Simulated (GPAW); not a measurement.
# Te2Pt (Moncheite) (P-3m1) in GPAW: a series of runs

The runs below take Te2Pt (Moncheite) through band structure, equation of state, with PBEsol, LDA.

Everything below comes from runs of GPAW 26.7.0. Logs are shortened: lines on timing, memory, paths and dates and some standing lists are left out, and cuts for length are marked. The log counts tension as positive stress, the text compression.

**1. Starting point**

The structure is trigonal, space group P-3m1 (No. 164). Conventional cell: a = 4.010 Å, b = 4.010 Å, c = 5.201 Å, α = 90.00°, β = 90.00°, γ = 120.00°. Around Pt (site symmetry -3m) lie 6 Te at 2.66 Å. Around Te (site symmetry 3m) lie 3 Pt at 2.66 Å.

**2. Band structure, PBEsol**

The input, run.py:

```python
from ase import Atoms
from ase.dft.bandgap import bandgap
from ase.io import write
from ase.units import GPa
from gpaw import GPAW, PW, setup_paths

setup_paths.insert(0, '.')

atoms = Atoms(['Pt', 'Te', 'Te'],
              cell=[[4.01, 0.0, 0.0],
                    [-2.005, 3.4727618692, 0.0],
                    [0.0, 0.0, 5.201]],
              scaled_positions=[[0.0, 0.0, 0.0],
                                [0.6666666667, 0.3333333333, 0.75],
                                [0.3333333333, 0.6666666667, 0.25]],
              pbc=True)

calc = GPAW(mode=PW(600),
            xc='PBEsol',
            kpts={'size': (6, 6, 4), 'gamma': True},
            occupations={'name': 'fermi-dirac', 'width': 0.05},
            nbands=26,
            convergence={'density': 1e-05, 'energy': 1e-05},
            maxiter=150,
            txt='gpaw.txt')
atoms.calc = calc
energy = atoms.get_potential_energy()
forces = atoms.get_forces()
stress = atoms.get_stress()
calc.write('gs.gpw')
write('result.traj', atoms)
print(f'Energy: {energy:.6f} eV')
print('Forces (eV/A):')
print(forces.round(4))
print('Stress (GPa):', (stress / GPa).round(3))
print('Fermi level:', round(calc.get_fermi_level(), 4), 'eV')
print(f'Gap: {bandgap(calc)[0]:.4f} eV, direct: {bandgap(calc, direct=True)[0]:.4f} eV')

path = atoms.cell.bandpath('GMKGALHA,LM,KH', npoints=60, eps=1e-4)
bs_calc = calc.fixed_density(kpts=path, symmetry='off', nbands=42,
                             convergence={'bands': 'CBM+6.0', 'eigenstates': 1e-6}, txt='bands.txt')
bs = bs_calc.band_structure()
bs.write('bs.json')
print(f'Gap on the path: {bandgap(bs_calc)[0]:.4f} eV')
```

Potentials or basis: PAW data sets generated in the run's folder for this functional, pw.

Launch:

```console
$ gpaw-setup -f PBEsol Pt Te
$ OMP_NUM_THREADS=1 python run.py
```

gpaw.txt:

```text
__  _  _
 | _ |_)|_||  |
 |__||  | ||/\| - 26.7.0

Input parameters:
  mode=PW(ecut=600.0),
  convergence={'density': 1e-05, 'energy': 1e-05},
  kpts=MonkhorstPack(size=(6, 6, 4), gamma=True),
  maxiter=150,
  nbands=26,
  occupations=Occupations(name='fermi-dirac', width=0.05),
  xc=XC(name='PBEsol')

Diagonalizing LCAO Hamiltonian
Converting LCAO to pw mode

             Te

         Te

       Pt

Atoms  # Å, Bohr magnetons
|   | symbol |         x |        y |        z |    initial magnetic moments |
|---|--------|-----------|----------|----------|-----------------------------|
| 0 |     Pt |  0.000000 | 0.000000 | 0.000000 | ( 0.0000,  0.0000,  0.0000) |
| 1 |     Te |  2.005000 | 1.157587 | 3.900750 | ( 0.0000,  0.0000,  0.0000) |
| 2 |     Te | -0.000000 | 2.315175 | 1.300250 | ( 0.0000,  0.0000,  0.0000) |

Unit cell  # Å
| periodic |         x |        y |        z |  lengths |     angles |
|----------|-----------|----------|----------|----------|------------|
|      yes |  4.010000 | 0.000000 | 0.000000 | 4.010000 |  90.000000 |
|      yes | -2.005000 | 3.472762 | 0.000000 | 4.010000 |  90.000000 |
|      yes |  0.000000 | 0.000000 | 5.201000 | 5.201000 | 120.000000 |

Number of symmetries: 12
Symmetry operations  # r_c * U_cc + t_c -> r_c
|    | kind |            matrix            |
|----|------|------------------------------|
|  0 |  σ   |  1, 1, 0,  0,-1, 0,  0, 0, 1 |
|  1 |  S6  |  1, 1, 0, -1, 0, 0,  0, 0,-1 |
|  2 |  E   |  1, 0, 0,  0, 1, 0,  0, 0, 1 |
|  3 |  C2  |  1, 0, 0, -1,-1, 0,  0, 0,-1 |
|  4 |  C2  |  0, 1, 0,  1, 0, 0,  0, 0,-1 |
|  5 |  C3  |  0, 1, 0, -1,-1, 0,  0, 0, 1 |
|  6 |  S6  |  0,-1, 0,  1, 1, 0,  0, 0,-1 |
|  7 |  σ   |  0,-1, 0, -1, 0, 0,  0, 0, 1 |
|  8 |  σ   | -1, 0, 0,  1, 1, 0,  0, 0, 1 |
|  9 |  i   | -1, 0, 0,  0,-1, 0,  0, 0,-1 |
| 10 |  C3  | -1,-1, 0,  1, 0, 0,  0, 0, 1 |
| 11 |  C2  | -1,-1, 0,  0, 1, 0,  0, 0,-1 |

BZ-sampling:
  Number of BZ points: 144
  Number of IBZ points: 24

  Monkhorst-Pack size: [6, 6, 4]
  Monkhorst-Pack shift: [0.08333333333333333, 0.08333333333333333, 0.125]

K-points  # in reciprocal-cell coordinates
|     |                                coordinates |     weight |
|-----|--------------------------------------------|------------|
|   0 | (  0.00000000,   0.00000000,   0.00000000) | 0.00694444 |
|   1 | (  0.00000000,   0.00000000,   0.25000000) | 0.01388889 |
|   2 | (  0.00000000,   0.00000000,   0.50000000) | 0.00694444 |
|   3 | (  0.16666667,   0.00000000,  -0.25000000) | 0.04166667 |
|   4 | (  0.16666667,   0.00000000,   0.00000000) | 0.04166667 |
|   5 | (  0.16666667,   0.00000000,   0.25000000) | 0.04166667 |
|   6 | (  0.16666667,   0.00000000,   0.50000000) | 0.04166667 |
|   7 | (  0.33333333,  -0.16666667,   0.00000000) | 0.04166667 |
|   8 | (  0.33333333,  -0.16666667,   0.25000000) | 0.08333333 |
|   9 | (  0.33333333,  -0.16666667,   0.50000000) | 0.04166667 |
| ... |                                            |            |
|  23 | (  0.50000000,   0.50000000,   0.50000000) | 0.02083333 |

Plane wave coefficients: 2432
Cutoff: 600.0 eV

Spin-components: 1 (collinear spins)
Bands:           26
Projectors:      16
Spin-degeneracy: 2
Datatype:        complex128

Parallelization:
  kpt:    1
  domain: 1
  band:   1

Density:
  Valence electrons: 28.0
  Components: 1
  Grid points: [24 24 30]
  Charge: 0.0  # |e|

Potential:
  Grid points: [24 24 30]

species:
  Pt:
    name:    Platinum
    Z:       78.0
    valence: 16
    core:    62
    charge:  0.0  # [|e|]
    compensation charges:
      type: gauss
      rc: 0.41  # [Å]
      lmax: 2
    cutoffs:
      filter: 2.26  # [Å]
      core: 2.26  # [Å]
    projectors
    | kind |    occ | energy [eV] | rcut [Å] |
    |------|--------|-------------|----------|
    |   6s |  1.000 |      -5.666 |    1.307 |
    |   5p |  6.000 |     -56.073 |    1.371 |
    |   6p |  0.000 |      -0.783 |    1.371 |
    |   5d |  9.000 |      -6.179 |    1.307 |
    |    s |        |      21.545 |    1.307 |
    |    d |        |      21.032 |    1.307 |

    Using partial waves for Pt as LCAO basis

  Te:
    name:    Tellurium
    Z:       52.0
    valence: 6
    core:    46
    charge:  0.0  # [|e|]
    compensation charges:
      type: gauss
      rc: 0.36  # [Å]
      lmax: 2
    cutoffs:
      filter: 2.09  # [Å]
      core: 3.17  # [Å]
    projectors
    | kind |    occ | energy [eV] | rcut [Å] |
    |------|--------|-------------|----------|
    |   5s |  2.000 |     -15.132 |    1.180 |
    |   5p |  4.000 |      -5.970 |    1.196 |
    |    s |        |      12.080 |    1.180 |
    |    p |        |      21.241 |    1.196 |
    |    d |        |       0.000 |    1.238 |

    Using partial waves for Te as LCAO basis

Reference energy: -869659.408158  # eV

eigensolver:
  PPCG
  Converge bands: occupied
  niter=2

density mixing:
  MSR1-Mixer
  Pratt-step length: 0.05
  Maximum mixing coefficient: 0.75
  Old densities: 10
  SVD Regularization: 0.005
  Good broyden scale: 1.0
  Trust region scale: 1.0
  Backstep threshold: 4.0
  History deletion threshold: 6.0
  Fourier metric: weight=20.0, sigma=0.015

occupation numbers:
  Fermi-Dirac:
    width: 0.0500  # eV

poisson solver:
  ecut: 4800.0  # eV

xc functional:
  name: PBEsol with 2 nearest neighbor stencil

convergence criteria:
- Maximum integral of absolute [dens]ity change: 1e-05 electrons / valence electron
- Maximum [total energy] change in last 3 cyles: 1e-05 eV / valence electron
- Maximum integral of absolute [eigenst]ate change: 4e-08 eV^2 / valence electron
maximum number of iterations: 150

SCF iterations
|iter     | |      energy | eigst |  dens |
|---------|-|-------------|-------|-------|
|iter:   1| |  -16.268544 | +0.26 |       |
|iter:   2| |  -16.105638 | -1.88 | -1.15 |
|iter:   3| |  -15.747857 | -2.11 | -1.20 |
|iter:   4| |  -15.708764 | -3.15 | -1.57 |
|iter:   5| |  -15.701237 | -3.59 | -2.00 |
|iter:   6| |  -15.701082 | -4.53 | -2.62 |
|iter:   7| |  -15.701119c| -5.12 | -3.12 |
|iter:   8| |  -15.701131c| -6.32 | -3.81 |
|iter:   9| |  -15.701132c| -7.78c| -4.58 |
|iter:  10| |  -15.701133c| -7.45c| -4.91 |
|iter:  11| |  -15.701133c| -8.32c| -6.02c|

Converged in 11 steps
Energy contributions relative to reference atoms: (reference = -869659.408158)

Energy contributions:
  Kinetic:           9.944253
  Coulomb:         -10.100681
  Zero:             -0.417278
  External:          0.000000
  Xc:              -15.123292
  Entropy:          -0.008269
  Spinorbit:         0.000000
  ----------------------------
  Free energy:     -15.705267
  Extrapolated:    -15.701133

dipole moment: (-6.902735, -11.955888, -17.905798)  # |e|*Ang

Fermi level: 8.802
Eigenvalues  # (at kpt = [0.000, 0.000, 0.000])
| band index |      eig [eV] | occ [0-2] |
|------------|---------------|-----------|
|          0 |       -44.955 |     2.000 |
|        ... |               |           |
|          5 |         1.862 |     2.000 |
|          6 |         2.668 |     2.000 |
|          7 |         2.668 |     2.000 |
|          8 |         4.736 |     2.000 |
|          9 |         4.737 |     2.000 |
|         10 |         6.035 |     2.000 |
[... 8 lines left out ...]
|         19 |        14.631 |     0.000 |
|         20 |        18.014 |     0.000 |
|        ... |               |           |
|         25 |        18.901 |     0.000 |

No gap
No difference between direct/indirect transitions

Forces  # eV/Ang
|        x |        y |        z |
|----------|----------|----------|
| -0.00000 |  0.00000 |  0.00000 |  # Pt   0
|  0.00000 | -0.00000 | -0.73143 |  # Te   1
| -0.00000 |  0.00000 |  0.73143 |  # Te   2

Stress tensor  # eV/Ang^3
|         x |         y |         z |
|-----------|-----------|-----------|
| -0.021312 |  0.000000 |  0.000000 |
|  0.000000 | -0.021312 |  0.000000 |
|  0.000000 |  0.000000 | -0.017072 |

# Writing to gs.gpw (mode='')
```

Wall time 77 s (1 thread of Arm Neoverse V2, shared host); peak memory 0.34 GiB.

What came out:

```yaml
Free_energy: -15.7053 eV
Pressure: 3.2 GPa
Largest_force: 0.731 eV/Å
Band_gap_along_the_path: none (metal or under the smearing width)
```

Forces in eV/Å, atoms in the order of the input:
```
Pt   0.000  0.000  0.000
Te   0.000  0.000 -0.731
Te   0.000  0.000  0.731
```

Stress tensor (GPa, compression positive):
```
3.41 0.00 0.00
0.00 3.41 0.00
0.00 0.00 2.74
```

Levels at the corners of the path, in eV from the Fermi level:
```csv
point,band 11,band 12,band 13,band 14,band 15,band 16,band 17,band 18
Γ,-2.77,-0.60,-0.60,1.13,1.13,1.31,2.65,4.31
M,-3.73,-3.61,-3.53,-2.95,0.18,2.58,3.63,5.25
K,-3.93,-2.22,-2.07,-2.07,-0.22,-0.22,2.83,6.38
Γ,-2.77,-0.60,-0.60,1.13,1.13,1.31,2.65,4.31
A,-2.38,-1.37,-1.18,-1.18,2.24,2.24,3.98,4.97
L,-3.70,-3.41,-2.73,-0.82,0.59,1.34,4.19,4.27
H,-4.16,-3.77,-2.87,-2.87,2.40,2.40,5.87,6.71
A,-2.38,-1.37,-1.18,-1.18,2.24,2.24,3.98,4.97
L,-3.70,-3.41,-2.73,-0.82,0.59,1.34,4.19,4.27
M,-3.73,-3.61,-3.53,-2.95,0.18,2.58,3.63,5.25
K,-3.93,-2.22,-2.07,-2.07,-0.22,-0.22,2.83,6.38
H,-4.16,-3.77,-2.87,-2.87,2.40,2.40,5.87,6.71
```

Caveat: spin-orbit coupling is left out, which moves the levels of the heavy elements.

[end of part 1 of 2]
